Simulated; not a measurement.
Polymorphs of HgSe

The calculation used an electronic-structure code, DFT PBE, scalar-relativistic, plane waves, PAW. All cells share a 420 eV cutoff and Γ-centred k meshes spaced at most 0.3 Å⁻¹ (0.19 for metals, 2π included).

All energies are static (0 K, no zero-point motion). Only the structures computed here compete, so a lower one can exist. The k mesh leaves about 4 meV/atom of noise in metals. Spin–orbit coupling is left out. No run is spin-polarised.

| # | started from | space group | atoms | V (Å³/atom) | ΔE (meV/atom) | gap on mesh (eV) |
| --- | --- | --- | --- | --- | --- | --- |
| 1 | database cell | F-43m (No. 216) | 2 | 30.7 | 0 | 0.00 |
| 2 | database cell | P3_221 (No. 154) | 6 | 30.1 | 25 | 1.21 |
| 3 | database cell | Fm-3m (No. 225) | 2 | 24.3 | 159 | 0.00 |
| 4 | caesium chloride type | Pm-3m (No. 221) | 2 | 23.4 | 562 | 0.00 |

The lowest structure: Space group F-43m (No. 216), cubic, a = 6.260 Å. Hg has 4 Se at 2.71 Å; Se has 4 Hg at 2.71 Å. Its energy against the elements is -0.21 eV/atom. The zero of energy is the lowest elemental structures computed at the same level; no fitted shifts are applied.

```
Hg Se
1.0
     0.00000    3.12999    3.12999
     3.12999    0.00000    3.12999
     3.12999    3.12999    0.00000
Hg Se
1 1
Direct
  0.00000 0.00000 0.00000
  0.75000 0.75000 0.75000
```

The second: Space group P3_221 (No. 154), trigonal, a = 4.575 Å, c = 9.961 Å. Around Hg lie 2 Se at 2.52 Å; Se has 2 Hg at 2.52 Å.

**Question.** Which structure would take over first under pressure, if all were incompressible?

**Answer.** Number 3, Fm-3m (No. 225), has the least ΔE/ΔV: 159 meV/atom over 30.66 − 24.33 Å³/atom, about 4 GPa. This crude estimate ignores compression.

Time and hardware: 11 of the runs behind this took 7.3 s to 7.9 min of wall time each (median 26 s), on 1 to 2 threads of various AMD EPYC, Arm Neoverse and Intel Xeon processors (where recorded). Some hosts were shared, so the times are rough. The program was a development build.
